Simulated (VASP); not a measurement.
# Mg3ZnO4 (Cmmm) in VASP: single point with PBEsol

Aim: the single point of Mg3ZnO4 with PBEsol.

Everything below comes from runs of VASP 6.6.1. Logs are shortened: lines on timing, memory, paths and dates and some standing lists are left out, and cuts for length are marked.

## (1) The structure

It takes space group Cmmm (No. 65, orthorhombic). The conventional cell has a = 6.046 Å, b = 8.553 Å, c = 3.028 Å, α = 90.00°, β = 90.00°, γ = 90.00°. Around Mg (site symmetry mmm) lie 6 O at 2.11 Å. Around Mg (site symmetry 2/m) lie 6 O at 2.14 Å. Around Zn (site symmetry mmm) lie 6 O at 2.16 to 2.17 Å. Around O (site symmetry m2m) lie 5 Mg at 2.11 to 2.14 Å and 1 Zn at 2.17 Å. Around O (site symmetry 2mm) lie 4 Mg at 2.11 to 2.14 Å and 2 Zn at 2.16 Å.

The cell comes from a database or a generator and needn't be the stable form of this composition.

## (2) Single point, PBEsol

INCAR reads:

```
SYSTEM = Mg3ZnO4
PREC = Accurate
ENCUT = 520
EDIFF = 1E-7
ISMEAR = 0
SIGMA = 0.1
LREAL = .False.
LASPH = .True.
NELM = 100
ALGO = Normal
ISIF = 2
LWAVE = .False.
LCHARG = .False.
GGA = PS
NBANDS = 31
```

KPOINTS reads:

```
regular mesh
0
Gamma
  4 4 6
  0 0 0
```

POSCAR reads:

```
Mg3ZnO4
1.0
    3.0230020000     -4.2767070000      0.0000000000
    3.0230020000      4.2767070000      0.0000000000
    0.0000000000      0.0000000000      3.0280760000
Mg Zn O
3 1 4
Direct
    0.5000000000      0.5000000000      0.0000000000
    0.0000000000      0.5000000000      0.5000000000
    0.5000000000      0.0000000000      0.5000000000
    0.0000000000      0.0000000000      0.0000000000
    0.2531770000      0.7468230000      0.0000000000
    0.7440740000      0.7440740000      0.5000000000
    0.2559260000      0.2559260000      0.5000000000
    0.7468230000      0.2531770000      0.0000000000
```

Potentials or basis: VASP PAW PBE potentials, release 64 (Mg, Zn, O).

Command:

```
cat potpaw_PBE.64/Mg/POTCAR potpaw_PBE.64/Zn/POTCAR potpaw_PBE.64/O/POTCAR > POTCAR
mpirun -np 1 vasp_std > vasp.out
```

OUTCAR:

```text
SYSTEM = Mg3ZnO4
   PREC = Accurate
   ENCUT = 520
   EDIFF = 1E-7
   ISMEAR = 0
   LREAL = .False.
   LASPH = .True.
   NELM = 100
   ISIF = 2
   GGA = PS

 ion  position               nearest neighbor table
   1  0.500  0.500  0.000-   5 2.11   8 2.11   7 2.11   6 2.11   6 2.11   7 2.11   4 3.02   4 3.02
                             3 3.02   3 3.02   2 3.02   3 3.02   3 3.02   2 3.02   2 3.02   2 3.02
   2  0.000  0.500  0.500-   6 2.14   7 2.14   5 2.14   8 2.14   5 2.14   8 2.14   3 3.02   3 3.02
                             4 3.02   1 3.02   4 3.02   4 3.02   4 3.02   1 3.02   1 3.02   1 3.02
   3  0.500  0.000  0.500-   6 2.14   7 2.14   5 2.14   8 2.14   5 2.14   8 2.14   2 3.02   2 3.02
                             4 3.02   1 3.02   4 3.02   1 3.02   1 3.02   4 3.02   4 3.02   1 3.02
   4  0.000  0.000  0.000-   6 2.16   7 2.16   6 2.16   7 2.16   5 2.17   8 2.17   1 3.02   1 3.02
                             3 3.02   2 3.02   3 3.02   2 3.02   2 3.02   3 3.02   3 3.02   2 3.02
   5  0.253  0.747  0.000-   1 2.11   2 2.14   3 2.14   2 2.14   3 2.14   4 2.17
   6  0.744  0.744  0.500-   1 2.11   1 2.11   3 2.14   2 2.14   4 2.16   4 2.16
   7  0.256  0.256  0.500-   1 2.11   1 2.11   3 2.14   2 2.14   4 2.16   4 2.16
   8  0.747  0.253  0.000-   1 2.11   2 2.14   3 2.14   2 2.14   3 2.14   4 2.17

  LATTYP: Found a base centered orthorhombic cell.
 ALAT       =     6.0460040000
 B/A-ratio  =     1.4147218560
 C/A-ratio  =     0.5008392320

  Lattice vectors:

 A1 = (   3.0230020000,  -4.2767070000,   0.0000000000)
 A2 = (   3.0230020000,   4.2767070000,   0.0000000000)
 A3 = (   0.0000000000,   0.0000000000,   3.0280760000)

Analysis of symmetry for initial positions (statically):
=====================================================================
 Subroutine PRICEL returns:
 Original cell was already a primitive cell.

 Routine SETGRP: Setting up the symmetry group for a
 base centered orthorhombic supercell.

 Subroutine GETGRP returns: Found  8 space group operations
 (whereof  8 operations were pure point group operations)
 out of a pool of  8 trial point group operations.

The static configuration has the point symmetry D_2h.

Analysis of symmetry for dynamics (positions and initial velocities):
=====================================================================
 Subroutine PRICEL returns:
 Original cell was already a primitive cell.

 Routine SETGRP: Setting up the symmetry group for a
 base centered orthorhombic supercell.

 Subroutine GETGRP returns: Found  8 space group operations
 (whereof  8 operations were pure point group operations)
 out of a pool of  8 trial point group operations.

The dynamic configuration has the point symmetry D_2h.

 Subroutine INISYM returns: Found  8 space group operations
 (whereof  8 operations are pure point group operations),
 and found     1 'primitive' translations

----------------------------------------------------------------------------------------

                                     Primitive cell

  volume of cell :      78.2969

  direct lattice vectors                    reciprocal lattice vectors
     3.023002000 -4.276707000  0.000000000     0.165398501 -0.116912381  0.000000000
     3.023002000  4.276707000  0.000000000     0.165398501  0.116912381  0.000000000
     0.000000000  0.000000000  3.028076000     0.000000000  0.000000000  0.330242702

  length of vectors
     5.237247737  5.237247737  3.028076000     0.202546709  0.202546709  0.330242702

  position of ions in fractional coordinates (direct lattice)
     0.500000000  0.500000000  0.000000000
     0.000000000  0.500000000  0.500000000
     0.500000000  0.000000000  0.500000000
     0.000000000  0.000000000  0.000000000
     0.253177000  0.746823000  0.000000000
     0.744074000  0.744074000  0.500000000
     0.255926000  0.255926000  0.500000000
     0.746823000  0.253177000  0.000000000

  ion indices of the primitive-cell ions
   primitive index   ion index
                 1           1
                 2           2
                 3           3
                 4           4
                 5           5
                 6           6
                 7           7
                 8           8

----------------------------------------------------------------------------------------

 KPOINTS: regular mesh

Automatic generation of k-mesh.
 Grid dimensions read from file:
 generate k-points for:    4    4    6

 Generating k-lattice:

  Cartesian coordinates                     Fractional coordinates (reciprocal lattice)
     0.041349625 -0.029228095  0.000000000     0.250000000  0.000000000  0.000000000
     0.041349625  0.029228095  0.000000000     0.000000000  0.250000000  0.000000000
     0.000000000  0.000000000  0.055040450     0.000000000  0.000000000  0.166666667

  Length of vectors
     0.050636677  0.050636677  0.055040450

  Shift w.r.t. Gamma in fractional coordinates (k-lattice)
     0.000000000  0.000000000  0.000000000

 Subroutine IBZKPT returns following result:
 ===========================================

 Found     28 irreducible k-points:

 Following reciprocal coordinates:
            Coordinates               Weight
  0.000000  0.000000  0.000000      1.000000
  0.250000 -0.000000  0.000000      4.000000
  0.500000 -0.000000  0.000000      2.000000
  0.250000  0.250000  0.000000      2.000000
  0.500000  0.250000  0.000000      4.000000
 -0.250000  0.250000  0.000000      2.000000
[... 16 lines left out ...]
  0.250000 -0.000000  0.500000      4.000000
  0.500000 -0.000000  0.500000      2.000000
 [... further k-points ...]
   k-points           NKPTS =     28   k-points in BZ     NKDIM =     28   number of bands    NBANDS=     31
   number of dos      NEDOS =    301   number of ions     NIONS =      8
   total plane-waves  NPLWV =  38400
   dimension x,y,z NGX =    40 NGY =   40 NGZ =   24
   dimension x,y,z NGXF=    80 NGYF=   80 NGZF=   48
   ions per type =               3   1   4
   NGX,Y,Z   is equivalent  to a cutoff of  12.70, 12.70, 13.18 a.u.
   NGXF,Y,Z  is equivalent  to a cutoff of  25.39, 25.39, 26.35 a.u.
 SYSTEM =  Mg3ZnO4
   PREC   = accura    normal or accurate (medium, high low for compatibility)
   ISTART =      0    job   : 0-new  1-cont  2-samecut
   ICHARG =      2    charge: 1-file 2-atom 10-const
   ISPIN  =      1    spin polarized calculation?
   LNONCOLLINEAR =      F non collinear calculations
   LSORBIT =      F    spin-orbit coupling
   LASPH  =      T    aspherical Exc in radial PAW
   ENCUT  =  520.0 eV  38.22 Ry    6.18 a.u.   9.74  9.74  5.63*2*pi/ulx,y,z
   NELM   =    100;   NELMIN=  2; NELMDL= -5     # of ELM steps
   EDIFF  = 0.1E-06   stopping-criterion for ELM
   LREAL  =      F    real-space projection
   EDIFFG = 0.1E-05   stopping-criterion for IOM
   NSW    =      0    number of steps for IOM
   IBRION =     -1    ionic relax: 0-MD 1-quasi-New 2-CG
   NFREE  =      0    steps in history (QN), initial steepest desc. (CG)
   ISIF   =      2    stress and relaxation
   ISYM   =      2    0-nonsym 1-usesym 2-fastsym
   POTIM  = 0.5000    time-step for ionic-motion
   TEBEG  =    0.0;   TEEND  =   0.0 temperature during run
   PSTRESS=    0.0 pullay stress
   NELECT =      42.0000    total number of electrons
   NUPDOWN=      -1.0000    fix difference up-down
   EMIN   =  10.00;   EMAX   =-10.00  energy-range for DOS
   EFERMI =   0.00;   METHOD = LEGACY
   ISMEAR =     0;   SIGMA  =   0.10  broadening in eV -4-tet -1-fermi 0-gaus
   EFERMI_NEDOS =   21; number of points for ismear=-14 and -15
   IALGO  =     38    algorithm
   IMIX   =      4    mixing-type and parameters
     AMIX     =   0.40;   BMIX     =  1.00
     AMIX_MAG =   1.60;   BMIX_MAG =  1.00
  volume/ion in A,a.u.               =       9.79        66.05
  Fermi-wavevector in a.u.,A,eV,Ry     =   1.330178  2.513672 24.073781  1.769373
  Thomas-Fermi vector in A             =   2.459284
   LORBIT       =      0    0 simple, 1 ext, 2 COOP (PROOUT), +10 PAW based schemes
   GGA     = PS    functional components
   LHFCALC =     F    Hartree Fock is set to
   AEXX    =    0.0000 exact exchange contribution
   IVDW    =     0    specifies the selected vdW correction
   LEPSILON=     F    determine dielectric tensor
   LRPA    =     F    only Hartree local field effects (RPA)
 non-spin polarized calculation
 Gauss-broadening in eV      SIGMA  =   0.10
  energy-cutoff  :      520.00
  volume of cell :       78.30
 maximum number of plane-waves:      2143
 NGX is ok and might be reduce to    40
   NGX = 19   NGY = 19   NGZ = 11

 number of electron      42.0000019 magnetization

 Free energy of the ion-electron system (eV)
  ---------------------------------------------------
  ext. energy  EPLUGINS =         0.00000000
  ---------------------------------------------------
  free energy    TOTEN  =       -47.01015313 eV

  energy without entropy =      -47.01015313  energy(sigma->0) =      -47.01015313

 E-fermi :   3.2326     XC(G=0): -11.4535

 val. band max:        2.7097291261   @ k =   0.5000  -0.0000   0.0000
 cond. band min:       5.7567751402   @ k =   0.0000   0.0000   0.0000
 fundamental gap:      3.0470460141
 Fermi energy:         3.2326156768

 k-point     1 :       0.0000    0.0000    0.0000
  band No.  band energies     occupation
      1     -14.6769      2.00000
      2     -13.4603      2.00000
      3     -13.3819      2.00000
      4     -13.2035      2.00000
      5      -2.9480      2.00000
      6      -2.6691      2.00000
[... 23 lines left out ...]
     30      16.6979      0.00000
     31      17.5858      0.00000

 k-point     2 :       0.2500   -0.0000    0.0000
  band No.  band energies     occupation
      1     -14.5180      2.00000
      2     -13.6421      2.00000
      3     -13.3884      2.00000
      4     -13.2370      2.00000
      5      -2.6444      2.00000
      6      -2.3717      2.00000
[... 740 lines left out ...]
 k-point    24 :       0.5000   -0.0000    0.5000
  band No.  band energies     occupation
      1     -13.4049      2.00000
      2     -13.3275      2.00000
      3     -13.2955      2.00000
      4     -13.2743      2.00000
      5      -2.4343      2.00000
      6      -2.3162      2.00000
[... 23 lines left out ...]
     30      14.4854      0.00000
     31      14.6656      0.00000

 [... further k-points ...]

------------------------ aborting loop because EDIFF is reached ----------------------------------------

  FORCE on cell =-STRESS in cart. coord.  units (eV):
  Direction    XX          YY          ZZ          XY          YZ          ZX
  --------------------------------------------------------------------------------------
  -------------------------------------------------------------------------------------
  Total       -2.8097060     -2.7912406     -2.7601389      0.0000000      0.0000000      0.0000000
  in kB      -57.4945604    -57.1167061    -56.4802777      0.0000000      0.0000000      0.0000000
  external PRESSURE =     -57.0305147 kB  Pullay stress =       0.0000000 kB

 VOLUME and BASIS-vectors are now :
 -----------------------------------------------------------------------------
  energy-cutoff  :      520.00
  volume of cell :       78.30
      direct lattice vectors                 reciprocal lattice vectors
     3.023002000 -4.276707000  0.000000000     0.165398501 -0.116912381  0.000000000
     3.023002000  4.276707000  0.000000000     0.165398501  0.116912381  0.000000000
     0.000000000  0.000000000  3.028076000     0.000000000  0.000000000  0.330242702

 POSITION                                       TOTAL-FORCE (eV/Angst)
 -----------------------------------------------------------------------------------
      3.02300      0.00000      0.00000        -0.000000      0.000000      0.000000
      1.51150      2.13835      1.51404        -0.000000      0.000000      0.000000
      1.51150     -2.13835      1.51404        -0.000000      0.000000      0.000000
      0.00000      0.00000      0.00000        -0.000000      0.000000      0.000000
      3.02300      2.11118      0.00000        -0.000000      0.074006     -0.000000
      4.49867      0.00000      1.51404         0.111020      0.000000     -0.000000
      1.54733      0.00000      1.51404        -0.111020      0.000000      0.000000
      3.02300     -2.11118      0.00000        -0.000000     -0.074006      0.000000
 -----------------------------------------------------------------------------------
    total drift:                               -0.000000     -0.000000      0.000000

  FREE ENERGIE OF THE ION-ELECTRON SYSTEM (eV)
  ---------------------------------------------------
  free  energy   TOTEN  =       -47.0101531300 eV

  energy  without entropy=      -47.0101531300  energy(sigma->0) =      -47.01015313
```

Wall time 29 s (1 thread of Intel Xeon 6975P-C (Granite Rapids), shared host); peak memory 0.22 GiB.

What came out:

| Item | Value |
| --- | --- |
| Free energy | -47.0102 eV |
| Pressure | -5.7 GPa |
| Largest force | 0.111 eV/Å |
| Band gap on the k mesh | 3.05 eV, indirect (least direct gap 3.08 eV) |

Forces in eV/Å, atoms in the order of the input:
```
Mg   0.000  0.000  0.000
Mg   0.000  0.000  0.000
Mg   0.000  0.000  0.000
Zn   0.000  0.000  0.000
O    0.000  0.074  0.000
O    0.111  0.000  0.000
O   -0.111  0.000  0.000
O    0.000 -0.074  0.000
```

Levels at points of the mesh, in eV from the valence-band top:
```csv
k point,band 17,band 18,band 19,band 20,band 21,band 22,band 23,band 24,band 25,band 26
"(0.00, 0.00, 0.00)",-0.36,-0.36,-0.36,-0.15,-0.04,3.05,6.72,6.93,7.77,9.30
"(0.50, 0.00, 0.00)",-0.97,-0.70,-0.69,-0.04,0.00,5.22,6.04,8.49,8.70,10.48
"(0.50, 0.50, 0.00)",-1.18,-0.92,-0.88,-0.79,-0.15,5.73,7.16,8.22,8.75,10.62
"(0.00, 0.00, 0.50)",-2.02,-1.65,-1.36,-0.91,-0.02,7.17,8.06,9.63,10.51,10.64
"(0.50, 0.00, 0.50)",-1.53,-1.39,-1.29,-0.82,-0.47,6.93,8.26,8.65,9.49,10.11
"(0.50, 0.50, 0.50)",-1.62,-0.89,-0.80,-0.02,-0.01,6.16,6.66,6.96,9.18,9.36
```

Caveat: the PAW data sets were made with another functional, which shifts forces and pressure a little. A k mesh can miss the band edges.
